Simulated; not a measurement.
ZnCr₂Se₄: field gradients at two levels of theory

Cell: a computed structure from the Materials Project (it need not be an observed phase), ions relaxed with PBE at fixed cell.

Space group Fd-3m:1 (No. 227); a = 10.5417 Å.

| site | Wyckoff | site symmetry | x | y | z |
| --- | --- | --- | --- | --- | --- |
| Zn | 8a | -43m | 0.5000 | 0.5000 | 0.0000 |
| Cr | 16d | .-3m | 0.1250 | 0.1250 | 0.6250 |
| Se | 32e | .3m | 0.6354 | 0.3646 | 0.1354 |

One atom of each set is listed; the run and its k-mesh use a cell of 14 atoms with edges of 7.45, 7.45, 7.45 Å.

First run. Method: Kohn–Sham DFT, PBE, plane waves and PAW, scalar-relativistic, collinear spin, 420 eV cutoff, Γ-centred 8×8×8 k-points, Fermi–Dirac smearing 0.05 eV. Start moments as typed (μB): 3 on each Cr, none on the rest.

| site | V_zz (10²¹ V/m²) | η | m (μB) |
| --- | --- | --- | --- |
| Cr | -1.11 | 0.00 | 2.81 |
| Se | 7.75 | 0.00 | -0.07 |

Second run. The same atoms and settings, except that the functional is LDA.

Task: What does the second run give?

Result: 

```
site   V_zz     η  change of V_zz  m (μB)
  Cr  -1.11  0.00            0.00    2.78
  Se   7.80  0.00           +0.05   -0.06
```

The largest change of V_zz is on Se, from 7.75 to 7.80. In per cent, |V_zz| changes by +1 on Se (all sites that start above 2). Sites without a gradient aren't listed. The absolute magnetisation of the cell goes from 13.6 to 13.4 μB.

With no gap above 0.1 eV, as in a metal, the gradients can converge slowly in k. Semilocal functionals can leave a metal where correlation in the d or f shell opens a gap in the real compound, and that would change the values at and beside Cr. All moments are parallel here, as the start or the cell imposes; many such compounds order antiparallel, where fields and spin densities carried over to other atoms largely cancel. The magnetic order is the one that the run reached from its start moments, not necessarily the measured one.
For the second run: At this cell the LDA pressure is -6 GPa, so with LDA the cell would shrink if it were relaxed.

Timing: of two timed runs behind this (inputs of 14 atoms), the shorter took 74 s of wall time and the longer 2.1 min, on 4 threads of Intel Xeon Platinum 8259CL (Skylake/Cascade Lake). Launch command: `dft run input.yaml --threads 4 --pin off --max-ram 8192MiB --backend cpu --events-out ev --progress --plain --runs-dir out`. The hosts were shared, so the times are rough. The program was a development build.
